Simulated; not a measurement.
The system is Zn2SeS.

```
Se Zn S
1.0
     1.95375    1.12800    6.38365
    -1.95375    1.12800    6.38365
     0.00000   -2.25600    6.38365
Se Zn S
1 2 1
Direct
  0.62453 0.62453 0.62453
  0.49638 0.49638 0.49638
  0.00374 0.00374 0.00374
  0.12535 0.12535 0.12535
```

The cell comes from a database or a generator and needn't be the stable form of this composition.

Below is the output of the program for this cell. Logs are shortened: lines on timing, memory, paths and dates and some standing lists are left out, and cuts for length are marked.

```text
Warning: RAYON_NUM_THREADS=2 ignored (pool sized by the plan → 2); use --threads N
Engine: dft, x86_64-unknown-linux-gnu
Pseudopotentials: kind: paw
Pseudopotential: Se, paw, valence charge 16, recommended cutoff 420 eV (normal), Se.paw
Pseudopotential: Zn, paw, valence charge 12, recommended cutoff 420 eV (normal), Zn.paw
Pseudopotential: S, paw, valence charge 6, recommended cutoff 420 eV (normal), S.paw
Functional definition: PBEsol
  exchange = pbesol_x
  correlation = pbesol_c
Crystal: 4 atoms, lattice volume = 84.411 Å³
Basis set: ecut = 420 eV, 1701 PW (Γ), exchange–correlation on 96×96×96 points (8 copies of the dense FFT grid, shifted against one another)
Bands: 28, of which v1, the nominal top of the filled ones, is band 23 counted from 1 (22 counted from 0)
Symmetry: 6 space group operations
k-points: 150 of 512 (irreducible under 2 space group operations, time reversal used)
Non-local potential: Se, projectors of the file, l = 0: 2, l = 1: 2, l = 2: 3, l = 3: 1
Non-local potential: Zn, projectors of the file, l = 0: 2, l = 1: 2, l = 2: 3, l = 3: 1
Non-local potential: S, projectors of the file, l = 0: 2, l = 1: 2, l = 2: 2
PAW form: soft (Blöchl's): semilocal exchange-correlation on the pseudo side does not see the compensation charge
PAW frozen core: Se, regenerated for the run's functional, and the local potential with it (the file was generated under x = pbe(κ = 0.804, μ = 0.2195149727645171), c = pbe(β = 0.06672455060314922))
PAW frozen core: Zn, regenerated for the run's functional, and the local potential with it (the file was generated under x = pbe(κ = 0.804, μ = 0.2195149727645171), c = pbe(β = 0.06672455060314922))
PAW frozen core: S, regenerated for the run's functional, and the local potential with it (the file was generated under x = pbe(κ = 0.804, μ = 0.2195149727645171), c = pbe(β = 0.06672455060314922))
PAW one-centre angular grid: Se, 590 points (default); XC on 64 Gauss nodes
PAW one-centre angular grid: Zn, 590 points (default); XC on 64 Gauss nodes
PAW one-centre angular grid: S, 110 points (default); XC on 64 Gauss nodes
Initial density: superposition of atomic densities (neutral atoms: chi_scale 0, normalization atom), corrected by the library's trained network
Initial wavefunctions: pseudopotential atomic-orbital guess
Functional: x = pbesol(κ = 0.804, μ = 0.12345679012345678), c = pbesol(β = 0.046)
SCF iter   1: F=—  HF=-12873.847818 eV  |F-HF|=—  |Δ(HF+E_count)|=         —  Δρ=4.80e-3  dr2=2.27e-2  ethr=1.77e-3  ⟨swp⟩=4.9  Hψ=16932  notcnv=0  defer=439
[... 44 lines left out ...]
  E_vpaw       = -579.816986  (= ΣTr[D̂ρ^β])
  E_aug_tail   = -0.001274  (compensation charges beyond the density's cutoff)
  E_ewald      = -3865.634553
  E_core_change = 2.665110  (= ΣΔE_core)
  E_smearing   = -0.000000  (= −TS)
  E_closure    = 0.000000  (closes the sum)
  Σ components = -12873.840246   (vs F -12873.840246, Δ=0.00e0)
--- Band table (eV; the first three rows and the last of 150) ---
  k-point 0: bands = ["-40.3973", "-40.3928", "-40.3928", "-40.3844", "-40.3844", "-6.9707", "-6.0917", "-0.2558", "-0.2558", "-0.2153", "-0.0598", "-0.0598", "0.1874", "0.1874", "0.2926", "0.2926", "0.4071", "0.9213", "5.2545", "5.2545", "6.2459", "6.4374", "6.4374", "7.8062", "9.1635", "12.2484", "12.2484", "12.3126"]
  k-point 1: bands = ["-40.3972", "-40.3928", "-40.3928", "-40.3844", "-40.3843", "-6.8682", "-6.0417", "-0.2567", "-0.2317", "-0.1978", "-0.0613", "-0.0373", "0.1687", "0.1872", "0.2654", "0.2913", "0.4143", "1.1017", "4.5085", "5.0953", "5.3408", "6.0578", "6.1799", "8.7433", "9.9598", "11.8747", "12.3250", "12.6382"]
  k-point 2: bands = ["-40.3972", "-40.3929", "-40.3928", "-40.3844", "-40.3842", "-6.5917", "-5.9287", "-0.2480", "-0.1717", "-0.1458", "-0.0673", "0.0149", "0.1522", "0.1870", "0.2432", "0.2942", "0.4381", "1.4813", "3.3354", "3.8474", "4.7511", "5.5105", "5.6397", "9.8004", "10.5339", "11.4394", "12.4473", "13.4026"]
  k-point 149: bands = ["-40.3973", "-40.3928", "-40.3928", "-40.3844", "-40.3844", "-6.5840", "-6.5564", "-0.2369", "-0.2369", "-0.2000", "-0.1210", "-0.0576", "-0.0576", "0.1692", "0.1692", "0.2836", "0.2836", "3.1481", "3.3954", "5.4161", "5.4161", "6.1929", "6.1929", "9.0405", "9.5500", "12.6029", "12.7325", "12.7325"]
--- Dielectric response (ions clamped): 3 representative field directions + reference, inside a basis on a mesh of 1000 k-points (Σ response iterations 18) ---
  ε∞ (high-frequency dielectric tensor):
        6.791116    -0.000000     0.000000
        0.000000     6.791116     0.000000
        0.000000     0.000000     6.741590
  Born effective charges Z* (e; rows j = field, columns β = displacement):
    site 0:
        -1.91172    0.00000    0.00000
         0.00000   -1.91172   -0.00000
         0.00000   -0.00000   -1.89307
    site 1:
         2.03216    0.00000    0.00000
         0.00000    2.03216   -0.00000
         0.00000   -0.00000    2.09962
    site 2:
         1.98635    0.00000    0.00000
         0.00000    1.98635    0.00000
         0.00000    0.00000    1.93189
    site 3:
        -2.10679    0.00000   -0.00000
         0.00000   -2.10679    0.00000
         0.00000    0.00000   -2.13843
  Z* charge neutrality: 3.710e-3 e pre-enforcement
  solved inside a basis spanned on kpoints, on 10×10×10 k-points transformed towards the longest dipole: ε∞ is read to err by 2.6e-2, Z* by 1.8e-2 e (field_mesh: kpoints solves on kpoints); Z* is corrected for what the basis lacks
```

Task: Write the input and the command behind it.

Result: Born charges and dielectric tensor with PBEsol, no spin polarisation. The files as run (others can give the same):

input.yaml
```yaml
crystal:
  lattice:
    - [1.9537496344, 1.1279978773, 6.383653157]
    - [-1.9537496344, 1.1279978773, 6.383653157]
    - [0.0, -2.2559957547, 6.383653157]
  atoms:
    - { symbol: Se, position: [0.62452694, 0.62452694, 0.62452694] }
    - { symbol: Zn, position: [0.49637739, 0.49637739, 0.49637739] }
    - { symbol: Zn, position: [0.00374386, 0.00374386, 0.00374386] }
    - { symbol: S, position: [0.12535081, 0.12535081, 0.12535081] }
hamiltonian:
  xc: pbesol
  pseudopotentials: { kind: paw }
kpoints:
  mp_grid: { grid: [8, 8, 8] }
scf:
  occupations: { method: fixed }
output:
  eigenvalues: true
dielectric:
  method: response
```

Potentials or basis: built-in PAW.
Launch:
```bash
$ dft run input.yaml --threads 2 --pin off --max-ram 5632MiB --backend cpu --events-out ev --progress --plain --runs-dir out
```

Cost: a run of the calculation behind this (4 atoms in its input) took 2.3 min of wall time on 2 threads of Intel Xeon Platinum 8375C (Ice Lake), with a peak memory of 1.8 GiB. The host was shared, so the time is rough. The program was a development build.
